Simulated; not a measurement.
# Structures of TlF: which is lowest?

Plane-wave DFT with scalar-relativistic PAW potentials, cutoff 500 eV, Γ-centred meshes chosen by cell and gap, Gaussian smearing with energies taken to zero width. Every cell was relaxed (cell and atoms) in a run of its own, within the symmetry of its start. Functional: r2SCAN.

Relaxed structures (starts from databases or built by putting these elements on another compound's sites):
A. Fm-3m, 2 atoms in the computed cell, a = 5.565 Å; sites (symmetry × multiplicity) Tl m-3m × 4, F m-3m × 4; start: database
B. Pm-3m, 2 atoms in the computed cell, a = 3.360 Å; sites (symmetry × multiplicity) Tl m-3m × 1, F m-3m × 1; start: built

Q: Rank them by energy. Could pressure change the order?

A:
| structure | group | E − E(lowest) (meV/atom) | V (Å³/atom) | gap on mesh (eV) |
| --- | --- | --- | --- | --- |
| A | Fm-3m | 0.0 | 21.55 | 2.38 |
| B | Pm-3m | 49 | 18.96 | 1.72 |

A is lowest, 49 meV/atom under B. B is denser by 2.58 Å³/atom, so pressure favours it: ΔE/ΔV, with ΔE in eV and 1 eV/Å³ = 160.2 GPa, gives about 3.0 GPa for equal enthalpy if both cells were rigid, a rough figure since the two compress differently. Other structures may lie lower than all of these, and vibrations aren't counted.

Spin-orbit coupling is left out, which matters for the bands of heavy elements. For Tl, Pb and Bi spin-orbit coupling shifts energies too.

Run times: of two timed runs behind this (r2SCAN cell relaxation; inputs of 2 atoms), the shorter took 9 s of wall time and the longer 40 s, on one thread of virtual AMD Turin (Zen 5), where recorded. Some hosts were shared with other jobs. The program was a development build.
